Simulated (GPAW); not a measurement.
# TiP (P6_3/mmc) in GPAW: a series of runs, part 2 of 3

GPAW 26.7.0. Earlier steps stand in the parts before.

## 4. Relaxation of cell and atoms, PBEsol+D3(BJ)

run.py

```python
from ase import Atoms
from ase.calculators.mixing import SumCalculator
from ase.filters import FrechetCellFilter
from ase.io import write
from ase.optimize import BFGS
from dftd3.ase import DFTD3
from gpaw import GPAW, PW, setup_paths

setup_paths.insert(0, '.')

atoms = Atoms(['Ti', 'Ti', 'P', 'P'],
              cell=[[4.2339101657, 0.0, 0.0],
                    [-2.1169550828, 3.6666737608, 0.0],
                    [0.0, 0.0, 4.870924]],
              scaled_positions=[[0.3333333333, 0.6666666667, 0.25],
                                [0.6666666667, 0.3333333333, 0.75],
                                [0.6666666667, 0.3333333333, 0.25],
                                [0.3333333333, 0.6666666667, 0.75]],
              pbc=True)

calc = GPAW(mode=PW(600),
            xc='PBEsol',
            kpts={'size': (5, 5, 4), 'gamma': True},
            occupations={'name': 'fermi-dirac', 'width': 0.05},
            nbands=33,
            convergence={'density': 1e-05, 'forces': 0.0001},
            maxiter=150,
            txt='gpaw.txt')
atoms.calc = SumCalculator([calc, DFTD3(method='pbesol', damping='d3bj')])
opt = BFGS(FrechetCellFilter(atoms), trajectory='relax.traj', logfile='-')
done = opt.run(fmax=0.02, steps=60)
calc.write('gs.gpw')
write('result.traj', atoms)
print('Converged:', done)
print('Cell:', atoms.cell.cellpar().round(4))
print('Volume:', round(atoms.get_volume(), 4))
print(atoms.get_scaled_positions().round(5))
```

The run is started by

```bash
$ gpaw-setup -f PBEsol P Ti
$ OMP_NUM_THREADS=1 python run.py
```

Run time: 2.3 min. Hardware: 1 thread of Arm Neoverse V1, shared host; peak memory 0.26 GiB.

It converged, with:

| Property | Result |
| --- | --- |
| Free energy | -31.2415 eV |
| Relaxed volume | 17.71 Å³/atom |
| Relaxed cell | a = 4.137 Å, b = 4.137 Å, c = 4.779 Å, α = 90.00°, β = 90.00°, γ = 120.00° |
| Space group after relaxing (to 0.05 Å) | P6_3/mmc (No. 194) |
| Energy gained by relaxing | 25.1 meV/atom |
| Ionic steps | 6 |
| Pressure after relaxing | -0.1 GPa |
| Band gap on the k mesh | none (metal or under the smearing width) |
| Dispersion energy per atom | -0.447 eV |

Stress tensor (GPa, compression positive):
```
-0.11  0.00  0.00
 0.00 -0.11  0.00
 0.00  0.00 -0.03
```

Step by step:
```tsv
step	energy change (eV)	largest force (eV/Å)	pressure (GPa)	volume (Å³)
1	0.0000	0.0000	-6.98	75.62
2	-0.0258	0.0000	-6.15	74.95
3	-0.0986	0.0001	0.47	70.54
4	-0.1000	0.0000	-0.02	70.83
5	-0.1002	0.0000	-0.08	70.85
6	-0.1005	0.0001	-0.09	70.83
```

Final structure:
```yaml
crystal:
  lattice:
    - [4.13702, 0.00000, 0.00000]
    - [-2.06851, 3.58277, 0.00000]
    - [0.00000, 0.00000, 4.77886]
  atoms:
    - { symbol: Ti, position: [0.33333, 0.66667, 0.25000] }
    - { symbol: Ti, position: [0.66667, 0.33333, 0.75000] }
    - { symbol: P, position: [0.66667, 0.33333, 0.25000] }
    - { symbol: P, position: [0.33333, 0.66667, 0.75000] }
```

Levels at points of the mesh, in eV from the Fermi level:
```csv
k point,band 13,band 14,band 15,band 16,band 17,band 18,band 19,band 20,band 21,band 22
"(0.00, 0.00, 0.00)",-3.58,-3.00,-3.00,-0.65,-0.65,-0.06,0.80,1.45,1.45,3.03
"(0.00, 0.00, 0.50)",-3.62,-3.62,-3.62,-3.62,1.21,1.21,1.21,1.21,2.87,2.87
```

Caveat: the real-space grid changes only in steps as the cell moves; pairwise dispersion overbinds metals, which lowers pressure and volume.

## 5. Relaxation of cell and atoms, PBEsol+D3(BJ)+ATM

Changes to run.py since step 4:

```diff
@@ -28,3 +28,3 @@
             txt='gpaw.txt')
-atoms.calc = SumCalculator([calc, DFTD3(method='pbesol', damping='d3bj')])
+atoms.calc = SumCalculator([calc, DFTD3(damping='d3bj', params_tweaks=dict(method='pbesol', atm=True))])
 opt = BFGS(FrechetCellFilter(atoms), trajectory='relax.traj', logfile='-')
```

Potentials or basis: PAW data sets generated in the run's folder for this functional, pw.

The run is started by

```bash
$ gpaw-setup -f PBEsol P Ti
$ OMP_NUM_THREADS=1 python run.py
```

gpaw.txt:

```text
__  _  _
 | _ |_)|_||  |
 |__||  | ||/\| - 26.7.0

Input parameters:
  mode=PW(ecut=600.0),
  convergence={'density': 1e-05, 'forces': 0.0001},
  kpts=MonkhorstPack(size=(5, 5, 4), gamma=True),
  maxiter=150,
  nbands=33,
  occupations=Occupations(name='fermi-dirac', width=0.05),
  xc=XC(name='PBEsol')

Diagonalizing LCAO Hamiltonian
Converting LCAO to pw mode

        P   Ti

        Ti  P

Atoms  # Å, Bohr magnetons
|   | symbol |         x |        y |        z |    initial magnetic moments |
|---|--------|-----------|----------|----------|-----------------------------|
| 0 |     Ti | -0.000000 | 2.444449 | 1.217731 | ( 0.0000,  0.0000,  0.0000) |
| 1 |     Ti |  2.116955 | 1.222225 | 3.653193 | ( 0.0000,  0.0000,  0.0000) |
| 2 |      P |  2.116955 | 1.222225 | 1.217731 | ( 0.0000,  0.0000,  0.0000) |
| 3 |      P | -0.000000 | 2.444449 | 3.653193 | ( 0.0000,  0.0000,  0.0000) |

Unit cell  # Å
| periodic |         x |        y |        z |  lengths |     angles |
|----------|-----------|----------|----------|----------|------------|
|      yes |  4.233910 | 0.000000 | 0.000000 | 4.233910 |  90.000000 |
|      yes | -2.116955 | 3.666674 | 0.000000 | 4.233910 |  90.000000 |
|      yes |  0.000000 | 0.000000 | 4.870924 | 4.870924 | 120.000000 |

Number of symmetries: 12
Symmetry operations  # r_c * U_cc + t_c -> r_c
|    | kind |            matrix            |
|----|------|------------------------------|
|  0 |  σ   |  1, 1, 0,  0,-1, 0,  0, 0, 1 |
|  1 |  S6  |  1, 1, 0, -1, 0, 0,  0, 0,-1 |
|  2 |  E   |  1, 0, 0,  0, 1, 0,  0, 0, 1 |
|  3 |  C2  |  1, 0, 0, -1,-1, 0,  0, 0,-1 |
|  4 |  C2  |  0, 1, 0,  1, 0, 0,  0, 0,-1 |
|  5 |  C3  |  0, 1, 0, -1,-1, 0,  0, 0, 1 |
|  6 |  S6  |  0,-1, 0,  1, 1, 0,  0, 0,-1 |
|  7 |  σ   |  0,-1, 0, -1, 0, 0,  0, 0, 1 |
|  8 |  σ   | -1, 0, 0,  1, 1, 0,  0, 0, 1 |
|  9 |  i   | -1, 0, 0,  0,-1, 0,  0, 0,-1 |
| 10 |  C3  | -1,-1, 0,  1, 0, 0,  0, 0, 1 |
| 11 |  C2  | -1,-1, 0,  0, 1, 0,  0, 0,-1 |
[... 213 lines left out ...]
        Ti  P

Atoms  # Å, Bohr magnetons
|   | symbol |         x |        y |        z |    initial magnetic moments |
|---|--------|-----------|----------|----------|-----------------------------|
| 0 |     Ti | -0.000000 | 2.437855 | 1.214394 | ( 0.0000,  0.0000,  0.0000) |
| 1 |     Ti |  2.111245 | 1.218928 | 3.643179 | ( 0.0000,  0.0000,  0.0000) |
| 2 |      P |  2.111245 | 1.218928 | 1.214394 | ( 0.0000,  0.0000,  0.0000) |
| 3 |      P | -0.000000 | 2.437855 | 3.643179 | ( 0.0000,  0.0000,  0.0000) |

Unit cell  # Å
| periodic |         x |         y |         z |  lengths |     angles |
|----------|-----------|-----------|-----------|----------|------------|
|      yes |  4.222490 |  0.000000 |  0.000000 | 4.222490 |  90.000000 |
|      yes | -2.111245 |  3.656783 | -0.000000 | 4.222490 |  90.000000 |
|      yes |  0.000000 | -0.000000 |  4.857572 | 4.857572 | 120.000000 |

Number of symmetries: 12
Symmetry operations  # r_c * U_cc + t_c -> r_c
|    | kind |            matrix            |
|----|------|------------------------------|
|  0 |  σ   |  1, 1, 0,  0,-1, 0,  0, 0, 1 |
|  1 |  S6  |  1, 1, 0, -1, 0, 0,  0, 0,-1 |
|  2 |  E   |  1, 0, 0,  0, 1, 0,  0, 0, 1 |
|  3 |  C2  |  1, 0, 0, -1,-1, 0,  0, 0,-1 |
|  4 |  C2  |  0, 1, 0,  1, 0, 0,  0, 0,-1 |
|  5 |  C3  |  0, 1, 0, -1,-1, 0,  0, 0, 1 |
|  6 |  S6  |  0,-1, 0,  1, 1, 0,  0, 0,-1 |
|  7 |  σ   |  0,-1, 0, -1, 0, 0,  0, 0, 1 |
|  8 |  σ   | -1, 0, 0,  1, 1, 0,  0, 0, 1 |
|  9 |  i   | -1, 0, 0,  0,-1, 0,  0, 0,-1 |
| 10 |  C3  | -1,-1, 0,  1, 0, 0,  0, 0, 1 |
| 11 |  C2  | -1,-1, 0,  0, 1, 0,  0, 0,-1 |
[... 942 lines left out ...]
        Ti  P

Atoms  # Å, Bohr magnetons
|   | symbol |         x |        y |        z |    initial magnetic moments |
|---|--------|-----------|----------|----------|-----------------------------|
| 0 |     Ti | -0.000000 | 2.393310 | 1.196547 | ( 0.0000,  0.0000,  0.0000) |
| 1 |     Ti |  2.072667 | 1.196655 | 3.589654 | ( 0.0000,  0.0000,  0.0000) |
| 2 |      P |  2.072667 | 1.196655 | 1.196554 | ( 0.0000,  0.0000,  0.0000) |
| 3 |      P | -0.000000 | 2.393310 | 3.589647 | ( 0.0000,  0.0000,  0.0000) |

Unit cell  # Å
| periodic |         x |         y |         z |  lengths |     angles |
|----------|-----------|-----------|-----------|----------|------------|
|      yes |  4.145334 | -0.000000 |  0.000000 | 4.145334 |  90.000000 |
|      yes | -2.072667 |  3.589964 | -0.000000 | 4.145334 |  90.000000 |
|      yes |  0.000000 | -0.000000 |  4.786201 | 4.786201 | 120.000000 |

Number of symmetries: 12
Symmetry operations  # r_c * U_cc + t_c -> r_c
|    | kind |            matrix            |
|----|------|------------------------------|
|  0 |  σ   |  1, 1, 0,  0,-1, 0,  0, 0, 1 |
|  1 |  S6  |  1, 1, 0, -1, 0, 0,  0, 0,-1 |
|  2 |  E   |  1, 0, 0,  0, 1, 0,  0, 0, 1 |
|  3 |  C2  |  1, 0, 0, -1,-1, 0,  0, 0,-1 |
|  4 |  C2  |  0, 1, 0,  1, 0, 0,  0, 0,-1 |
|  5 |  C3  |  0, 1, 0, -1,-1, 0,  0, 0, 1 |
|  6 |  S6  |  0,-1, 0,  1, 1, 0,  0, 0,-1 |
|  7 |  σ   |  0,-1, 0, -1, 0, 0,  0, 0, 1 |
|  8 |  σ   | -1, 0, 0,  1, 1, 0,  0, 0, 1 |
|  9 |  i   | -1, 0, 0,  0,-1, 0,  0, 0,-1 |
| 10 |  C3  | -1,-1, 0,  1, 0, 0,  0, 0, 1 |
| 11 |  C2  | -1,-1, 0,  0, 1, 0,  0, 0,-1 |
[... 191 lines left out ...]
Stress tensor  # eV/Ang^3
|         x |         y |         z |
|-----------|-----------|-----------|
| -0.020192 |  0.000000 |  0.000000 |
|  0.000000 | -0.020192 |  0.000000 |
|  0.000000 |  0.000000 | -0.021568 |

Forces  # eV/Ang
|        x |        y |        z |
|----------|----------|----------|
|  0.00000 |  0.00000 | -0.00000 |  # Ti   0
|  0.00000 | -0.00000 |  0.00000 |  # Ti   1
| -0.00000 |  0.00000 | -0.00004 |  # P    2
|  0.00000 | -0.00000 |  0.00004 |  # P    3

# Writing to gs.gpw (mode='')
```

Run time: 2.3 min. Hardware: 1 thread of Arm Neoverse V1, shared host; peak memory 0.26 GiB.

Results:

- Free energy: -31.0989 eV
- Relaxed volume: 17.81 Å³/atom
- Relaxed cell: a = 4.145 Å, b = 4.145 Å, c = 4.786 Å, α = 90.00°, β = 90.00°, γ = 120.00°
- Space group after relaxing (to 0.05 Å): P6_3/mmc (No. 194)
- Energy gained by relaxing: 21.1 meV/atom
- Ionic steps: 6
- Pressure after relaxing: -0.1 GPa
- Band gap on the k mesh: none (metal or under the smearing width)
- Dispersion energy per atom: -0.409 eV

Stress tensor (GPa, compression positive):
```
-0.13  0.00  0.00
 0.00 -0.13  0.00
 0.00  0.00 -0.03
```

The path:
```tsv
step	energy change (eV)	largest force (eV/Å)	pressure (GPa)	volume (Å³)
1	0.0000	0.0000	-6.44	75.62
2	-0.0218	0.0000	-5.66	75.00
3	-0.0827	0.0001	0.39	70.97
4	-0.0838	0.0001	-0.02	71.21
5	-0.0840	0.0000	-0.08	71.23
6	-0.0845	0.0000	-0.10	71.23
```

Final structure:
```yaml
crystal:
  lattice:
    - [4.14533, 0.00000, 0.00000]
    - [-2.07267, 3.58996, 0.00000]
    - [0.00000, 0.00000, 4.78620]
  atoms:
    - { symbol: Ti, position: [0.33333, 0.66667, 0.25000] }
    - { symbol: Ti, position: [0.66667, 0.33333, 0.75000] }
    - { symbol: P, position: [0.66667, 0.33333, 0.25000] }
    - { symbol: P, position: [0.33333, 0.66667, 0.75000] }
```

Levels at points of the mesh, in eV from the Fermi level:
```
           k point  band 14  band 15  band 16  band 17  band 18  band 19  band 20  band 21
(0.00, 0.00, 0.00)    -2.99    -2.99    -0.65    -0.65    -0.06     0.78     1.43     1.43
(0.00, 0.00, 0.50)    -3.61    -3.61    -3.61     1.20     1.20     1.20     1.20     2.85
```

Caveat: the real-space grid changes only in steps as the cell moves; pairwise dispersion overbinds metals, which lowers pressure and volume.

(Part 2 of 3 ends here.)
